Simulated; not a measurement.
Run this with the Python package of the program (0.2.0) and show what comes out.

`er3mg.extxyz`
```text
4
Lattice="3.53538102 0.0 0.0 0.0 3.53538102 0.0 0.0 0.0 9.21729042" Properties=species:S:1:pos:R:3:initial_magmoms:R:1 pbc="T T T"
Er    1.76769051    1.76769051    7.04403630  3.00
Er    0.00000000    0.00000000    4.60864521  3.00
Er    1.76769051    1.76769051    2.17325412  3.00
Mg    0.00000000    0.00000000    0.00000000  0.00
```

Script `run_convert.py`:
```python
# -*- coding: utf-8 -*-
"""Write the input file for Er3Mg without running it."""

import dft as az

crystal = az.Crystal.from_extxyz("er3mg.extxyz")

setup = (
    crystal.calculation()
    .functional("pbesol", dispersion="d3bj")
    .kpoints(mesh=(7, 7, 3), center="gamma")
    .pseudopotentials("paw")
    .spin("collinear")
    .occupations(az.OccupationsMethod.COLD, width=0.15)
)
text = setup.to_yaml()
print(text)
print("sections:", sorted(setup.input().to_dict()))
```

```console
$ python run_convert.py
crystal:
  lattice:
    - [3.53538102, 0.0, 0.0]
    - [0.0, 3.53538102, 0.0]
    - [0.0, 0.0, 9.21729042]
  atoms:
    - { symbol: Er, position: [0.5, 0.5, 0.7642198497636142], spin: 3.0 }
    - { symbol: Er, position: [0.0, 0.0, 0.5], spin: 3.0 }
    - { symbol: Er, position: [0.5, 0.5, 0.23578015023638588], spin: 3.0 }
    - { symbol: Mg, position: [0.0, 0.0, 0.0], spin: 0.0 }
kpoints:
  mp_grid:
    grid: [7, 7, 3]
    shift: [0.0, 0.0, 0.0]
hamiltonian:
  xc: pbesol
  dispersion: d3bj
  pseudopotentials:
    kind: paw
magnetization:
  spin_polarized: true
scf:
  occupations:
    method: cold
    width: 0.15

sections: ['crystal', 'hamiltonian', 'kpoints', 'magnetization', 'scf']
```

The input is only written out: it wasn't run, and its settings aren't tested. The structure comes from a database and needn't be a stable phase.

(A comment or docstring line of the script was reworded after the run, the code is as it ran.)

The run behind this (4 atoms in its input) took 0.4 s of wall time on one thread of Arm Neoverse V2. The host was shared with other jobs. The program was a development build.
